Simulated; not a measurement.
**SrCl2 in 4 trial structures**

SrCl2 was placed in 4 structures, taken from a database of computed structures, borrowed from other compounds or built from prototypes, and relaxed with PBEsol and then r2SCAN+rVV10, symmetry kept. Energies are static, from a final single point; gaps are the least over its mesh and special points. Computed values for non-magnetic cells; some structures come from databases, others from prototypes and may be hypothetical.

```tsv
start	ends in	volume (Å³/atom)	energy, r2SCAN+rVV10 (meV/atom)	gap, r2SCAN+rVV10 (eV)	shaken (PBEsol)
MoS2 type (No. 187)	P-6m2	35.04	277	5.02	returns (6 atoms)
TiO2 type (No. 15)	C2/c	36.37	107	6.07	returns (6 atoms)
database cell Fm-3m (3 atoms)	Fm-3m	27.99	0	5.87	returns (6 atoms)
SiS2 type (No. 72)	I4/mcm	26.75	146	4.15	returns (6 atoms)
```
Energies count from the lowest cell; the last column tells what a randomly displaced small cell does when relaxed without symmetry, which tests only the distortions that fit it.

Of the symmetric cells the lowest is the one started from database cell Fm-3m (3 atoms), which ends in Fm-3m (No. 225), 107 meV an atom below the next (TiO2 type (No. 15)). Other structures, not tried here, could lie lower.

The cells in order of energy (the first three):
- database cell Fm-3m (3 atoms): Fm-3m, 27.99 Å³ an atom. Around Sr lie 8 Cl at 3.01 Å; around Cl lie 4 Sr at 3.01 Å.
- TiO2 type (No. 15): C2/c, 36.37 Å³ an atom. Sr has 6 Cl at 2.88–2.90 Å; Cl has 3 Sr at 2.88–2.90 Å.
- SiS2 type (No. 72): I4/mcm, 26.75 Å³ an atom. Sr has 8 Cl at 3.02 Å; Cl has 4 Sr at 3.02 Å.

The lowest symmetric cell:
```xyz
3
Lattice="0.0000 3.4756 3.4756 3.4756 0.0000 3.4756 3.4756 3.4756 0.0000" Properties=species:S:1:pos:R:3 pbc="T T T"
Sr    0.0000    0.0000    0.0000
Cl    5.2133    5.2133    5.2133
Cl    1.7378    1.7378    1.7378
```

For some runs the program warns that the potential is rough where the density is thin, which bears on empty states near the vacuum.

Wall times with 3 to 6 atoms in the input: r2SCAN+rVV10 single point (4 runs), 7.8 to 47 s each; PBEsol relaxation (8 runs), 3.4 s to 4 min each; r2SCAN+rVV10 relaxation (4 runs), 17 s to 2.6 min each. They ran on 2 threads of various Arm Neoverse processors. Launch command: `dft run input.yaml --threads 2 --pin off --max-ram 2211MiB --backend cpu --events-out ev --progress --plain --runs-dir out`. Each time covers all that its run computed. The hosts were shared, so the times are rough. The program was a development build.
